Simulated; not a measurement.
Crystal: BaFeO3.

```xyz
5
Lattice="4.0200 0.0000 0.0000 0.0000 4.0200 0.0000 0.0000 0.0000 4.0200" Properties=species:S:1:pos:R:3 pbc="T T T"
Ba    0.0000    0.0000    0.0000
Fe    2.0100    2.0100    2.0100
O     2.0100    0.0000    2.0100
O     0.0000    2.0100    2.0100
O     2.0100    2.0100    0.0000
```

```yaml
Program: an electronic-structure code
Task: relaxation of cell and atoms
Functional: RPBE
Dispersion: D3(BJ)
Potentials_or_basis: built-in PAW
Cutoff: "420 eV (not typed: the program's choice for these potentials)"
k_mesh: 7 × 7 × 7
Occupations: fermi-dirac, width 0.05 eV
Spin: collinear spin, ferromagnetic start
Starting_moments: "[0.0, 3.0, 0.0, 0.0, 0.0] μB"
```

At the start: volume 12.99 Å³/atom.

Q: How do energy, volume and symmetry change on relaxing?

A: It ends after 7 steps and the volume is 11.02 Å³/atom (-15.2 %); space group Pm-3m (No. 221, to 0.05 Å); moment 3.26 μB per cell.

Step by step:
```csv
step,energy change (eV),largest force (eV/Å),volume (Å³)
1,0.0000,0.0000,64.96
2,-0.6844,0.0000,56.75
3,-0.7090,0.0000,55.24
4,-0.7089,0.0000,55.26
5,-0.6935,0.0000,55.26
6,-0.6944,0.0000,55.10
7,-0.6939,0.0000,55.10
```

Final structure:
```xyz
5
Lattice="3.8053 0.0000 0.0000 0.0000 3.8053 0.0000 0.0000 0.0000 3.8053" Properties=species:S:1:pos:R:3 pbc="T T T"
Ba    0.0000    0.0000    0.0000
Fe    1.9027    1.9027    1.9027
O     1.9027    0.0000    1.9027
O     0.0000    1.9027    1.9027
O     1.9027    1.9027    0.0000
```

Caveat: the volume moved by over 15 %; the plane-wave basis is chosen anew once the cell has moved, so the energies of steps on either side of that aren't comparable; the pressure holds a Pulay correction of +0.6 GPa for the finite cutoff; the volume moved by -15 % from the deposited cell, more than functionals usually miss; a cell with one magnetic atom can't hold antiferromagnetic order, which such compounds often take; the PAW data sets come from PBE, with cores solved anew for the run's functional, which leaves a small shift of forces and pressure.

The RPBE+D3(BJ) cell relaxation behind this (5 atoms in its input) took 30 s of wall time on 2 threads of Intel Xeon Platinum 8375C (Ice Lake), with a peak memory of 0.45 GiB. The command was `dft run input.yaml --threads 2 --pin off --max-ram 5632MiB --backend cpu --events-out ev --progress --plain --runs-dir out`. The host was shared with other jobs. The program was a development build.
